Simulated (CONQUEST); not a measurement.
## LaAs under changes of volume

One of the cells (29.090 Å³/atom); the others are scaled copies at fixed shape and fractional positions:

```xyz
4
Lattice="4.3494 0.0000 0.0000 0.0000 4.3494 0.0000 0.0000 0.0000 6.1510" Properties=species:S:1:pos:R:3 pbc="T T T"
La    0.0000    0.0000    3.0755
La    2.1747    2.1747    0.0000
As    0.0000    0.0000    0.0000
As    2.1747    2.1747    3.0755
```

| Item | Value |
| --- | --- |
| Program | CONQUEST 1.3 |
| Functional | PBE |
| Potentials or basis | PseudoDojo NC PBE, DZP, grid of 48 × 48 × 60 points |
| k mesh | 6 × 6 × 5 |
| Occupations | fermi-dirac, width 0.05 eV |
| Spin | no spin polarisation |

```csv
volume (Å³/atom),energy over the lowest point (meV/atom),pressure (GPa)
27.345,64.85,7.8
27.927,40.38,5.8
28.508,22.37,4.2
29.090,9.84,2.7
29.672,2.47,1.3
30.254,0.00,-0.1
30.836,?,?
```

Task: What does the run at 30.836 Å³/atom give?

Result: Energy over the lowest point 2.66 meV/atom; pressure -1.4 GPa.

Worked out: A Birch-Murnaghan fit of order 3 (a polynomial in V^(-2/3)) to the other rows has its minimum at 30.30 Å³/atom, just outside them, with B0 = V·E''(V) = 62 GPa and B' = 3.6. It gives 1.78 meV/atom at 30.836 Å³/atom, against the run's 2.66, and -dE/dV = -1.1 GPa, against -1.4.

Energies are extrapolated to zero smearing.

Caveats: the basis of atomic orbitals isn't converged, which shifts pressures, moduli and gaps; the run breaks the cell's symmetry a little (some runs).

Time and hardware: 7 timed runs behind this (PBE equation of state) needed 94 s to 1.8 min of wall time each (median 1.7 min), on one thread of Intel Xeon Platinum 8375C (Ice Lake). Launch command: `Conquest`. The hosts were shared, so the times are rough.
